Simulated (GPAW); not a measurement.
Crystal: Y.

```
CELL_PARAMETERS angstrom
3.64740 0.00000 0.00000
-1.82370 3.15874 0.00000
0.00000 0.00000 5.73060
ATOMIC_POSITIONS crystal
Y 0.66667 0.33333 0.75000
Y 0.33333 0.66667 0.25000
```

- Program: GPAW 26.7.0
- Task: relaxation of cell and atoms
- Functional: r2SCAN
- Potentials or basis: GPAW PAW data sets (gpaw-data 1.2.1)
- Cutoff: 600 eV
- Basis: pw
- k mesh: 6 × 6 × 4
- Occupations: fermi-dirac, width 0.05 eV
- Spin: no spin polarisation

At the start: pressure 0.6 GPa; volume 33.01 Å³/atom.

**Question.** How do energy, volume and symmetry change on relaxing?

**Answer.** Over 5 steps the energy falls by 4.1 meV/atom and the volume is 33.45 Å³/atom (+1.3 %); space group P6_3/mmc (No. 194, to 0.05 Å).

Step by step:
```tsv
step	energy change (eV)	largest force (eV/Å)	pressure (GPa)	volume (Å³)
1	0.0000	0.0000	0.61	66.02
2	-0.0018	0.0000	0.49	66.20
3	-0.0077	0.0000	-0.18	67.21
4	-0.0078	0.0000	-0.16	67.18
5	-0.0082	0.0000	0.00	66.91
```

Final structure:
```
Y
1.0
     3.68840    0.00000    0.00000
    -1.84420    3.19425    0.00000
     0.00000    0.00000    5.67902
Y
2
Direct
  0.66667 0.33333 0.75000
  0.33333 0.66667 0.25000
```

Caveat: the real-space grid changes only in steps as the cell moves; the PAW data sets were made with another functional, which shifts forces and pressure a little.

Time and hardware: the r2SCAN cell relaxation behind this (2 atoms in its input) took 8 min on one thread of Arm Neoverse V2. The host was shared with other jobs, which can slow a run.
